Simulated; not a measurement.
CrB: enthalpy against pressure

CrB, Cmcm, a = 2.893 Å, b = 7.773 Å, c = 2.894 Å. The structure is a COD entry; whether it is the stable form wasn't checked. The program: PBEsol, PAW, 420 eV, Γ-centred 16×16×14 mesh on 4 atoms, Gaussian smearing 0.10 eV; no spin polarisation. Cell and atoms are relaxed at each pressure, and no other structure is tried, so the rows at high pressure may lie past a change of phase. y is the enthalpy over the state at zero pressure; there V0 = 8.135 Å³/atom. The pressures are the targets, met within 0.03 GPa.

| P (GPa) | y (eV/atom) |
| --- | --- |
| -3.0 | -0.1530 |
| 0.0 | 0.0000 |
| 3.0 | 0.1516 |
| 8.0 | ? |
| 15.0 | 0.7449 |
| 30.0 | 1.4609 |
| 60.0 | 2.8240 |

Fit y = c1 P + c2 P² + c3 P³ to the other rows, say what c1 and c2 mean, and predict the missing value.

Least squares on the rows shown. y = 0.050739 P − 7.5048×10⁻⁵ P² + 2.3059×10⁻⁷ P³. Since dH/dP = V, c1 is V0: 0.050739 eV/GPa × 160.2 = 8.128 Å³ against 8.135; c2 = −V0/(2B0) gives B0 = 338 GPa, where a Birch–Murnaghan fit to the volumes of the same runs (not shown) gives 321 GPa: a cubic over this range folds the higher terms into c2. At P = 8.0 the fit asked for gives 0.4012 eV/atom. The run gave 0.4012 eV/atom, the same to the digits shown.

Spin polarisation was left out, and a magnetic state may lie lower. The mesh isn't the same in all rows (16×16×14, 16×16×16).

Timing: 7 of the runs behind this (inputs of 4 atoms) needed 88 s to 3.1 min of wall time each (median 1.9 min), on one thread of Arm Neoverse V1. Of these: PBEsol cell relaxation, 88 s. Launch command: `dft run input.yaml --threads 1 --pin off --max-ram 2560MiB --backend cpu --events-out ev --progress --plain --runs-dir out`. The hosts were shared, so the times are rough. The program was a development build.
